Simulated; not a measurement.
# Does relaxation matter for the field gradients of CaBr2 with potassium replacing Ca?

Start: a supercell of CaBr2 (rutile type, P4_2/mnm) built from a Materials Project structure (computed, not necessarily an observed phase), with all atoms left at the host's positions.

Space group Pmmm (No. 47); a = 9.6281, b = 9.6281, c = 13.1396 Å.

```csv
site,Wyckoff,site symmetry,x,y,z
K,1a,mmm,0.0000,0.0000,0.0000
Ca2,2q,mm2,0.0000,0.0000,0.3333
Ca4,1f,mmm,0.5000,0.5000,0.0000
Ca5,2t,mm2,0.5000,0.5000,0.3333
Ca7,2s,mm2,0.5000,0.0000,0.1667
Ca8,1d,mmm,0.5000,0.0000,0.5000
Ca10,2r,mm2,0.0000,0.5000,0.1667
Ca11,1g,mmm,0.0000,0.5000,0.5000
Br13,4v,m..,0.5000,0.6977,0.1667
Br14,2p,m2m,0.5000,0.6977,0.5000
Br16,4u,m..,0.0000,0.1977,0.1667
Br17,2n,m2m,0.0000,0.1977,0.5000
Br19,2i,2mm,0.6977,0.0000,0.0000
Br20,4w,.m.,0.6977,0.0000,0.3333
Br22,2k,2mm,0.1977,0.5000,0.0000
Br23,4x,.m.,0.1977,0.5000,0.3333
```

One atom of each set is listed.

Level of theory: DFT, PBE, plane waves and PAW, scalar-relativistic, 420 eV cutoff, Γ-centred 2×2×2 k-points, Fermi–Dirac smearing 0.01 eV, cell charge -1.

The largest force at the start is 0.95 eV/Å. Relaxing the ions at fixed cell moves them by 0.249 Å at most (atom 16, Br) and 0.090 Å rms.

```
site  moved (Å)                  first shell before                   first shell after  V_zz before (10²¹ V/m²)  η before
   K      0.000                 6 Br at 2.90–2.91 Å                 6 Br at 3.02–3.14 Å                    -0.37      0.72
 Ca2      0.016                 6 Br at 2.90–2.91 Å                 6 Br at 2.82–2.92 Å                    -0.79      0.63
 Ca4      0.000                 6 Br at 2.90–2.91 Å                 6 Br at 2.90–2.91 Å                    -0.54      0.75
 Ca5      0.005                 6 Br at 2.90–2.91 Å                 6 Br at 2.88–2.90 Å                    -0.62      0.36
 Ca7      0.024                 6 Br at 2.90–2.91 Å                 6 Br at 2.81–2.93 Å                    -1.02      0.47
Ca10      0.038                 6 Br at 2.90–2.91 Å                 6 Br at 2.81–2.93 Å                     0.89      0.73
Ca11      0.000                 6 Br at 2.90–2.91 Å                 6 Br at 2.88–2.90 Å                    -0.64      0.26
Br16      0.249  2 Ca at 2.90–2.91 Å, 1 K at 2.90 Å  2 Ca at 2.81–2.82 Å, 1 K at 3.14 Å                    11.86      0.45
Br19      0.107       2 Ca at 2.90 Å, 1 K at 2.91 Å       2 Ca at 2.81 Å, 1 K at 3.02 Å                    -8.47      0.88
Br22      0.002                 3 Ca at 2.90–2.91 Å                 3 Ca at 2.91–2.93 Å                   -13.38      0.48
Br23      0.056                 3 Ca at 2.90–2.91 Å                 3 Ca at 2.88–2.93 Å                   -12.79      0.52
```

Task: What are V_zz and η after the relaxation?

Result: 

| site | V_zz after | η after | change of V_zz |
| --- | --- | --- | --- |
| K | -0.83 | 0.87 | – |
| Ca2 | 1.11 | 0.13 | – |
| Ca4 | -0.69 | 0.58 | -0.15 |
| Ca5 | -0.54 | 0.96 | +0.08 |
| Ca7 | -1.45 | 0.56 | -0.43 |
| Ca10 | -1.67 | 0.62 | – |
| Ca11 | -0.45 | 0.35 | +0.19 |
| Br16 | 11.44 | 0.48 | -0.42 |
| Br19 | 7.63 | 0.95 | – |
| Br22 | -12.61 | 0.48 | +0.77 |
| Br23 | -13.15 | 0.54 | -0.36 |

The largest change of V_zz along a kept axis is on Br22, from -13.38 to -12.61. In per cent, |V_zz| changes by -29 to +42 on Ca, -6 to +3 on Br (all sites that start above 0.5, bar those whose gradient vanishes or changes sign or whose main axis turns by over 40°). Where |V_zz| stays above 0.1 and the axes keep their order, η moves most on Ca5, from 0.36 to 0.96. On Ca11 V_xx and V_yy change places (or their axes turn by over 50°), so the two values of η hide a larger change. On Br19, Ca10, Ca2, K the largest principal value lies along another axis in the second run, so the two V_zz can't be compared directly. The table leaves out 5 of the 16 sites, with |V_zz| up to 12.60; their tensors move by 0.66 at most along any direction. The statements above cover all sites. The host's own positions weren't relaxed first, so part of the change far from the defect can be the host's relaxation.

The defect repeats with the cell of 36 atoms, so it feels its images: sites between two images don't show the values beside a lone defect, and zeros or small values of η there can come from the images' arrangement. Br and Ca carry a gradient in the pure host already, so the values there aren't the defect's effect alone. A uniform background compensates the cell's charge.
Before: The neighbours have not yet relaxed around the defect (largest force 0.95 eV/Å), so a real crystal will differ.
After: The relaxation keeps the site symmetry mmm of the start, so the impurity can't leave its site; a start off the site could end lower.

Time and hardware: of two timed runs behind this (inputs of 36 atoms), the shorter needed 42 s of wall time and the longer 90 s, on 4 threads of Arm Neoverse V2. Launch command: `dft run input.yaml --threads 4 --pin off --max-ram 8192MiB --backend cpu --events-out ev --progress --plain --runs-dir out`. The machines were shared, and the program was a development build.
